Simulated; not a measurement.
ZrSiO4: Lu on a Zr site

All numbers are calculated (PBE, collinear spin where a state has unpaired electrons to hold, no spin-orbit coupling; PAW set soft_2, 420 eV, k-mesh 2×2×2), not measured.

The relaxed host crystal (Kohn–Sham gap 4.59 eV over the whole zone):

```xyz
12
Lattice="-3.3388 3.3388 3.0117 3.3388 -3.3388 3.0117 3.3388 3.3388 -3.0117" Properties=species:S:1:pos:R:3 pbc="T T T"
Zr    0.0000    0.0000    0.0000
Zr    0.0000    3.3388    1.5059
Si    0.0000    0.0000    3.0117
Si    3.3388    0.0000    1.5059
O     3.3388    2.1117   -1.0862
O     4.5658    0.0000    0.4196
O     2.1117    0.0000    0.4196
O     0.0000    1.2271    1.9255
O     2.1117    3.3388    1.0862
O     3.3388    1.2271    2.5921
O     3.3388   -1.2271    2.5921
O     1.2271    0.0000    4.0980
```

Supercell of 36 atoms, rows of the matrix [[1,0,1],[0,-1,-1],[1,2,0]] times the cell vectors; Lu on a Zr site at (0.000, 0.000, 0.000) in fractions of the cell above. Atoms are relaxed at the host's cell; charged cells sit in a uniform background. The cell loses 1 of its 6 Zr, so this is a heavily doped crystal.

Distances from the Lu atom (Å), by shell of the perfect crystal:

| shell | perfect crystal | charge 0 | charge -1 |
| --- | --- | --- | --- |
| 4 O | 2.15 | 2.18 | 2.18 |
| 4 O | 2.28 | 2.37 | 2.38 |
| 2 Si | 3.01 | 3.03 | 3.02 |

```tsv
charge	moment of the cell (μB)	moment on Lu (μB)	4f electrons on Lu	gap of the cell on the mesh (eV)	carriers
0	0.83	0.03	14.0	0.00	in a band of the host or near its edge
-1	0.00	0.00	–	4.50	none in the bands
```

On this mesh the host's own supercell has a gap of 4.62 eV.

At charge 0 a carrier lies in a band of the host or at its edge (levels aligned by the semicore states), so it isn't shown to be bound to the defect (semilocal functionals spread carriers too far and can miss a bound one), and no level is taken from that state.

No formation energy is given for the neutral state, since the neutral cell holds a carrier in a band.

No transition between neighbouring charges can be given. Lowest charge for a Fermi level at mid gap: -1, at the conduction band bottom: -1 (among the charges 0, -1). With the Fermi level at the valence band top the state -1 costs 2.72 eV, and 0.42 eV with the Fermi level at mid gap, which lies 2.30 eV above the valence band top; atoms are taken from and to the elements' standard states.

Relaxed cell at charge -1:

```
ZrSiO4 Lu_Zr charge -1
1.0
     0.0000    6.6775    0.0000
    -6.6775    0.0000    0.0000
     3.3388   -3.3388    9.0352
Lu Zr Si O
1 5 6 24
Direct
  0.3333 0.3333 0.6667
  0.0002 0.0002 0.0005
  0.6664 0.6664 0.3328
  0.5833 0.0833 0.1667
  0.2509 0.7509 0.5017
  0.9158 0.4158 0.8316
  0.5006 0.5006 0.0011
  0.1661 0.1661 0.3322
  0.8333 0.8333 0.6667
  0.0833 0.5833 0.1667
  0.7503 0.2503 0.5006
  0.4164 0.9164 0.8327
  0.2543 0.4446 0.8892
  0.9215 0.1058 0.2115
  0.5904 0.7730 0.5459
  0.0242 0.3385 0.0484
  0.6896 0.0063 0.3792
  0.3564 0.6767 0.7127
  0.0242 0.7098 0.0484
  0.6896 0.3729 0.3792
  0.3564 0.0360 0.7127
  0.2900 0.1058 0.2115
  0.9555 0.7730 0.5459
  0.6349 0.4446 0.8892
  0.5609 0.7451 0.1218
  0.2221 0.4124 0.4442
  0.8937 0.0762 0.7874
  0.3281 0.6425 0.2850
  0.9899 0.3103 0.6206
  0.6604 0.9771 0.9542
  0.9568 0.6425 0.2850
  0.6307 0.3103 0.6206
  0.2938 0.9771 0.9542
  0.2221 0.0318 0.4442
  0.8937 0.7112 0.7874
  0.5609 0.3767 0.1218
```

Caveats: semilocal functionals make gaps too small, which shifts levels too; small supercell, so energies and levels can be off by tenths of an eV; the atoms kept the symmetry of the start, so a distorted state could lie lower.

Lu on the Zr site behaves as a trivalent ion replacing a tetravalent one, and so as an acceptor. In the neutral cell the 4f shell is full and almost none of the moment sits on Lu, so the missing electron is probably taken from the O 2p states of the valence band rather than from the dopant. Adding one electron fills that hole, removes the moment and leaves a gap close to the host's.

The Lu–O distances grow because Lu³⁺ is larger than Zr⁴⁺. The expansion falls mainly on the longer set, from 2.28 to 2.38 Å in the charged cell, against 2.15 to 2.18 Å for the shorter one. The longer bonds run to oxygens on the edge shared with a SiO₄ tetrahedron and are probably the softer ones. The Si neighbours hardly move, as expected beside stiff, strongly covalent Si–O bonds.

The formation energies don't establish Lu solubility in zircon, which also depends on competing oxides and on charge compensation, for instance by P on Si sites.

Time and hardware: 6 of the runs behind this took 4.2 to 66 s of wall time each (median 18 s), on 8 threads of Arm Neoverse V1. For example: PBE single point (36 atoms), 4.2 s; PBE cell relaxation (12 atoms), 19 s; PBE relaxation (2 runs, 36 atoms), 17 to 66 s each; PBE phonon run, 66 s. Launch command: `dft run input.yaml --threads 8 --pin off --max-ram 16384MiB --backend cpu --events-out ev --progress --plain --runs-dir out`. The times give a sense of scale, and aren't a controlled comparison. The machines were shared with other jobs. The program was a development build.
